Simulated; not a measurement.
TaTi under changes of volume

One of the cells (17.573 Å³/atom); the others are scaled copies at fixed shape and fractional positions:

```xyz
2
Lattice="1.6329 -2.2975 0.0000 1.6329 2.2975 0.0000 0.0000 0.0000 4.6841" Properties=species:S:1:pos:R:3 pbc="T T T"
Ta    0.0000    0.0000    0.0000
Ti    1.6329    0.0000    2.3421
```

The cell comes from a database or a generator and needn't be the stable form of this composition.

* Program: an electronic-structure code
* Functional: PBE0
* Potentials or basis: built-in PAW
* Cutoff: 420 eV (not typed: the program's choice for these potentials)
* k mesh: 6 × 6 × 4
* Occupations: fermi-dirac, width 0.05 eV
* Spin: no spin polarisation

```csv
volume (Å³/atom),energy over the lowest point (meV/atom),pressure (GPa)
16.518,42.59,12.8
16.870,19.49,8.4
17.221,5.68,4.4
17.573,0.00,0.7
17.924,2.15,-2.6
18.276,?,?
18.627,15.90,-6.9
```

**Question.** What does the run at 18.276 Å³/atom give?

**Answer.** Energy over the lowest point 9.87 meV/atom; pressure -5.4 GPa.

Worked out: A Birch-Murnaghan fit of order 3 (a polynomial in V^(-2/3)) to the other rows has its minimum at 17.68 Å³/atom with B0 = V·E''(V) = 129 GPa (rough, since the energies scatter) at fixed shape and positions, which overstates the stiffness. It gives 7.22 meV/atom at 18.276 Å³/atom, against the run's 9.87, and -dE/dV = -3.4 GPa, against -5.4.

Energies are extrapolated to zero smearing.

Caveats: all runs use coarse meshes; the PAW data sets come from PBE, with cores solved anew for the run's functional, which leaves a small shift of forces and pressure; the thresholds are loose for stress.

Run times: 7 timed runs behind this (PBE0 single point; inputs of 2 atoms) took 19 to 52 s of wall time each (median 22 s), on one NVIDIA H100 GPU, with 2 threads of AMD EPYC 7R13 (Zen 3). The hosts were shared, so the times are rough. The program was a development build.
